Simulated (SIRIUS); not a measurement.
# TiAu (P1) in SIRIUS: single point with PBE

Aim: the single point of TiAu with PBE.

Program: SIRIUS 7.10.0. These are calculated values, not measurements. Logs are shortened: lines on timing, memory, paths and dates and some standing lists are left out, and cuts for length are marked. The log counts tension as positive stress, the text compression.

## Step 1: The cell of the first run

The typed cell holds 2 atoms: a = 2.986 Å, b = 2.986 Å, c = 4.554 Å, α = 90.00°, β = 90.00°, γ = 120.00°.

The cell comes from a database or a generator and needn't be the stable form of this composition.

## Step 2: Single point, PBE (atoms moved at random, drawn with an rms of 0.05 Å)

Input file sirius.json:

```json
{
  "control": {
    "processing_unit": "cpu",
    "verbosity": 2,
    "num_bands_to_print": 24,
    "print_forces": true,
    "print_stress": true
  },
  "parameters": {
    "electronic_structure_method": "pseudopotential",
    "xc_functionals": ["XC_GGA_X_PBE", "XC_GGA_C_PBE"],
    "gk_cutoff": 9.2,
    "pw_cutoff": 18.4,
    "ngridk": [10, 10, 6],
    "shiftk": [0, 0, 0],
    "smearing": "fermi_dirac",
    "smearing_width": 0.0018374661,
    "num_bands": 24,
    "num_mag_dims": 0,
    "num_dft_iter": 100,
    "energy_tol": 1e-08,
    "density_tol": 1e-06
  },
  "iterative_solver": {
    "type": "davidson",
    "min_tolerance": 1e-09,
    "tolerance_scale": [0.1, 0.25]
  },
  "mixer": {
    "type": "anderson",
    "beta": 0.7,
    "max_history": 8
  },
  "settings": {
    "tol_ne": 1e-10,
    "pseudo_grid_cutoff": 6.5
  },
  "unit_cell": {
    "lattice_vectors": [
      [1.0, 0.0, 0.0],
      [-0.5, 0.866025403778, 0.0],
      [0.0, 0.0, 1.524880196829]
    ],
    "lattice_vectors_scale": 5.6436215806,
    "atom_coordinate_units": "lattice",
    "atom_types": ["Au", "Ti"],
    "atom_files": {
      "Au": "Au.json",
      "Ti": "Ti.json"
    },
    "atoms": {
      "Au": [
        [0.320638, 0.657225, 0.503852]
      ],
      "Ti": [
        [0.014523, 0.013419, -0.006051]
      ]
    }
  }
}
```

Potentials or basis: PseudoDojo 0.4.1 PBE standard (scalar relativistic).

The run is started by

```bash
$ upf_to_json Au.upf
$ upf_to_json Ti.upf
$ OMP_NUM_THREADS=1 sirius.scf --input=sirius.json --output=out.json --task=0
```

The program printed:

```text
[info] SIRIUS version : 7.10.0
[info] number of MPI ranks           : 1
[info] MPI grid                      : 1 1
[info] maximum number of OMP threads : 1
[fft] FFT context for density and potential
[fft] =====================================
[fft]   comm size                             : 1
[fft]   plane wave cutoff                     : 18.4
[fft]   grid size                             : 36 36 54   total : 69984
[fft]   grid limits                           : -17 18   -17 18   -26 27
[fft]   number of G-vectors within the cutoff : 12518
[fft]   local number of G-vectors             : 12518
[fft]   number of G-shells                    : 1316
[fft] FFT context for coarse grid
[fft] =====================================
[fft]   comm size                             : 1
[fft]   plane wave cutoff                     : 18.4
[fft]   grid size                             : 36 36 54   total : 69984
[fft]   grid limits                           : -17 18   -17 18   -26 27
[fft]   number of G-vectors within the cutoff : 12518
[fft]   local number of G-vectors             : 12518
[fft]   number of G-shells                    : 1316
[unit cell] lattice vectors
[unit cell]   a1 :       5.6436215806      0.0000000000      0.0000000000
[unit cell]   a2 :      -2.8218107903      4.8875196581      0.0000000000
[unit cell]   a3 :       0.0000000000      0.0000000000      8.6058467867
[unit cell] reciprocal lattice vectors
[unit cell]   b1 :       1.1133250551      0.6427785203     -0.0000000000
[unit cell]   b2 :       0.0000000000      1.2855570405      0.0000000000
[unit cell]   b3 :       0.0000000000     -0.0000000000      0.7301065732
[unit cell] unit cell volume :       237.37775193 [a.u.^3]
[unit cell] 1/sqrt(omega)    :         0.06490527
[unit cell] MT volume        :         0.00000000 ( 0.00%)
[unit cell] IT volume        :       237.37775193 (100.00%)
[unit cell] number of atom types : 2
[unit cell] type id : 0 symbol : Au mt_radius :  13.550000 num_atoms : 1
[unit cell] type id : 1 symbol : Ti mt_radius :  15.850000 num_atoms : 1
[unit cell] total number of atoms : 2
[unit cell] number of symmetry classes : 2
[unit cell] number of PAW atoms : 0
[unit cell] atom id  type id  class id             position                      vector_field
[unit cell] ------------------------------------------------------------------------------------------
[unit cell]      0        0        0      0.32064   0.65722   0.50385      0.00000   0.00000   0.00000
[unit cell]      1        1        1      0.01452   0.01342  -0.00605      0.00000   0.00000   0.00000
[unit cell] atom id         position (Cartesian, a.u.)
[unit cell] ---------------------------------------------
[unit cell]      0      -0.045005    3.212200    4.336073
[unit cell]      1       0.044096    0.065586   -0.052074
[unit cell] class id : 0 atom id : 0
[unit cell] class id : 1 atom id : 1
[unit cell] minimum bond length:     5.262900
[unit cell] total number of pseudo wave-functions: 20
[sym] space group number   : 1
[sym] international symbol : P1
[sym] Hall symbol          : P 1
[sym] space group transformation matrix :
[sym]   1.0000 -1.0000  0.0000
[sym]   1.0000  0.0000  0.0000
[sym]   0.0000  0.0000  1.0000
[sym] space group origin shift :
[sym]   0.0000  0.0000  0.0000
[... 290 lines left out ...]
[diagonalize] Lowest band energies
[diagonalize] ik:    0   -3.283937   -1.497806   -1.492230   -1.491652   -1.479310   -0.610663   -0.596959   -0.596895    0.300752    0.393586    0.443801    0.444127    0.477106    0.480782    0.582290    0.620994    0.646748    0.647487    0.695417    0.699188    0.852982    1.126601    1.224842    1.236998
[diagonalize] ik:    1   -3.283921   -1.497760   -1.492347   -1.492038   -1.479086   -0.610473   -0.598310   -0.597280    0.311370    0.398118    0.439822    0.450289    0.470506    0.475276    0.588138    0.616976    0.641602    0.653755    0.699088    0.715744    0.852555    1.121257    1.167095    1.190121
[diagonalize] ik:    2   -3.283880   -1.497639   -1.493139   -1.492552   -1.478508   -0.609976   -0.601974   -0.598124    0.340280    0.407507    0.434998    0.448574    0.467317    0.470202    0.601019    0.609903    0.633407    0.671464    0.699169    0.763513    0.851780    1.019128    1.114774    1.178306
[diagonalize] ik:    3   -3.283829   -1.497489   -1.494406   -1.492881   -1.477805   -0.609360   -0.606437   -0.599162    0.370968    0.413224    0.426654    0.452384    0.463969    0.491086    0.600667    0.604146    0.644895    0.696354    0.699083    0.823003    0.853115    0.900889    1.043794    1.141319
[diagonalize] ik:    4   -3.283787   -1.497368   -1.495425   -1.493140   -1.477241   -0.610001   -0.608856   -0.599998    0.376720    0.411649    0.424649    0.459234    0.500845    0.512852    0.595895    0.599553    0.657098    0.698787    0.720402    0.803099    0.863834    0.882573    0.990111    1.072138
[diagonalize] ...
[diagonalize] ik:  299   -3.283771   -1.497356   -1.495996   -1.492934   -1.477138   -0.610565   -0.608655   -0.601071    0.388087    0.397404    0.438487    0.461487    0.499186    0.569266    0.571277    0.638349    0.638937    0.680623    0.700678    0.746775    0.804565    0.915427    1.022746    1.081714
[diagonalize] ik:  300   -3.283771   -1.497364   -1.495602   -1.493330   -1.477130   -0.608986   -0.608659   -0.602701    0.405196    0.411284    0.439657    0.450118    0.457864    0.568300    0.582565    0.621620    0.637648    0.694484    0.701722    0.762314    0.843669    0.948301    0.950247    1.009441
[diagonalize] ik:  301   -3.283771   -1.497374   -1.495532   -1.493399   -1.477120   -0.608971   -0.608666   -0.602714    0.405566    0.411185    0.439733    0.449809    0.458144    0.567976    0.581786    0.622698    0.637337    0.693968    0.702162    0.762796    0.843466    0.947055    0.949383    1.009813
[diagonalize] ik:  302   -3.283771   -1.497381   -1.495856   -1.493070   -1.477113   -0.610541   -0.608668   -0.601093    0.387841    0.398120    0.439401    0.460900    0.499137    0.568386    0.569923    0.638736    0.639781    0.681801    0.700192    0.747725    0.803249    0.912281    1.022060    1.080832
[diagonalize] ik:  303   -3.283771   -1.497383   -1.496032   -1.492891   -1.477110   -0.611286   -0.608668   -0.600317    0.379305    0.394517    0.439008    0.466853    0.521580    0.562908    0.573629    0.635053    0.646460    0.667301    0.711777    0.731487    0.788921    0.900473    1.070893    1.133378
[find] Charges and magnetic moments
[find] --------------------------------------------------------------------------------
[find] total charge          : 31.000000
[find] Energy
[find] --------------------------------------------------------------------------------
[find] valence_eval_sum               :     -15.02025937
[find] <rho|V^{XC}>                   :     -28.41638803
[find] <rho|E^{XC}>                   :     -34.76100680
[find] <mag|B^{XC}>                   :       0.00000000
[find] <rho|V^{H}>                    :      84.10280864
[find] one-electron contribution      :     -70.70667998 (Ha),    -141.41335996 (Ry)
[find] hartree contribution           :      42.05140432
[find] xc contribution                :     -34.76100680
[find] ewald contribution             :    -144.14917972
[find] PAW contribution               :       0.00000000
[find] smearing (-TS)                 :      -0.00102759
[find] SCF correction                 :      -0.00001868
[find] Total energy                   :    -207.56548086 (Ha),    -415.13096172 (Ry)
[find] Free energy (E-TS)             :    -207.56650845 (Ha),    -415.13301690 (Ry)
[find] band gap (eV)                  :       0.00000000
[find] Efermi                         :       0.61718936
[find] iteration : 11, RMS : 5.218712631395e-07, energy difference : -7.464223017450e-09
[find] Hartree energy of density residual : 5.338968541208e-11
[find] bands are converged : true
[find] iterative solver converged : true
[find] converged after 12 SCF iterations!
[find] Charges and magnetic moments
[find] --------------------------------------------------------------------------------
[find] total charge          : 31.000000
[find] Energy
[find] --------------------------------------------------------------------------------
[find] valence_eval_sum               :     -15.02025937
[find] <rho|V^{XC}>                   :     -28.41638803
[find] <rho|E^{XC}>                   :     -34.76100680
[find] <mag|B^{XC}>                   :       0.00000000
[find] <rho|V^{H}>                    :      84.10280864
[find] one-electron contribution      :     -70.70667998 (Ha),    -141.41335996 (Ry)
[find] hartree contribution           :      42.05140432
[find] xc contribution                :     -34.76100680
[find] ewald contribution             :    -144.14917972
[find] PAW contribution               :       0.00000000
[find] smearing (-TS)                 :      -0.00102759
[find] SCF correction                 :      -0.00001868
[find] Total energy                   :    -207.56548086 (Ha),    -415.13096172 (Ry)
[find] Free energy (E-TS)             :    -207.56650845 (Ha),    -415.13301690 (Ry)
[find] band gap (eV)                  :       0.00000000
[find] Efermi                         :       0.61718936
[ground_state] === stress tensor components [kbar] ===
[ground_state] === stress_kin ===
[ground_state] -54705.985340   -6.241306   -2.369153
[ground_state]    -6.241306-54691.353457   -2.042138
[ground_state]    -2.369153   -2.042138-53895.284355
[ground_state] === stress_har ===
[ground_state] -18720.949212  216.574402   11.235787
[ground_state]   216.574402-19240.494477   16.910068
[ground_state]    11.235787   16.910068-14157.799027
[ground_state] === stress_ewald ===
[ground_state] 58619.585776  397.336800   26.456354
[ground_state]   397.33680057666.650585   39.203220
[ground_state]    26.456354   39.20322062374.766926
[ground_state] === stress_vloc ===
[ground_state] 12684.360022 -600.860838  -34.953332
[ground_state]  -600.86083814126.126849  -52.928196
[ground_state]   -34.953332  -52.928196 3847.387820
[ground_state] === stress_xc ===
[ground_state] -7460.309222    0.410298    0.021637
[ground_state]     0.410298-7461.300726    0.041960
[ground_state]     0.021637    0.041960-7459.508468
[ground_state] === stress_core ===
[ground_state] 18395.434754    0.360043    0.060596
[ground_state]     0.36004318394.575661    0.076595
[ground_state]     0.060596    0.07659518389.509179
[ground_state] === stress_nonloc ===
[ground_state] -8794.180532   -0.841395    0.239835
[ground_state]    -0.841395-8792.425865   -0.050794
[ground_state]     0.239835   -0.050794-9086.891665
[ground_state] === stress_us_nl ===
[ground_state] -8794.180532   -0.841395    0.239835
[ground_state]    -0.841395-8792.425865   -0.050794
[ground_state]     0.239835   -0.050794-9086.891665
[ground_state] === stress_total ===
[ground_state]    17.956245    6.738005    0.691726
[ground_state]     6.738005    1.778570    1.210716
[ground_state]     0.691726    1.210716   12.180411
[ground_state] ==== total Forces in Ha/bohr =====
[ground_state] atom:    0, force:       0.0018025      0.0025546     -0.0049731
[ground_state] atom:    1, force:      -0.0018033     -0.0025554      0.0049903
[ground_state] ==== ultrasoft contribution from Qij =====
[ground_state] atom:    0, force:       0.0000000      0.0000000      0.0000000
[ground_state] atom:    1, force:       0.0000000      0.0000000      0.0000000
[ground_state] ==== non-local contribution from Beta-projector =====
[ground_state] atom:    0, force:      -0.0014095     -0.0021325     -0.0104082
[ground_state] atom:    1, force:      -0.0000704      0.0000184     -0.0026002
[ground_state] ==== contribution from local potential =====
[ground_state] atom:    0, force:      -0.0555265     -0.0819443      0.9065831
[ground_state] atom:    1, force:       0.0566949      0.0835876     -0.8937708
[ground_state] ==== contribution from core density =====
[ground_state] atom:    0, force:       0.0003263      0.0005019      0.0000466
[ground_state] atom:    1, force:      -0.0000159     -0.0000321      0.0001629
[ground_state] ==== Ewald forces from ions =====
[ground_state] atom:    0, force:       0.0584120      0.0861294     -0.9012084
[ground_state] atom:    1, force:      -0.0584120     -0.0861294      0.9012084
[~DFT_ground_state] local op. applied: 220289
[~DFT_ground_state] evp. work count: 38608.7
[~DFT_ground_state] number of iterative solver steps: 13662
```

It took 7.9 min on 1 thread of Arm Neoverse V2, shared host; peak memory 2.1 GiB.

What came out:

```yaml
Free_energy: -5648.1724 eV
Pressure: -1.1 GPa
Largest_force: 0.303 eV/Å
Band_gap_on_the_k_mesh: none (metal or under the smearing width)
```

Forces in eV/Å, atoms in the order of the input:
```
Au   0.093  0.131 -0.256
Ti  -0.093 -0.131  0.257
```

Stress tensor (GPa, compression positive):
```
-1.80 -0.67 -0.07
-0.67 -0.18 -0.12
-0.07 -0.12 -1.22
```
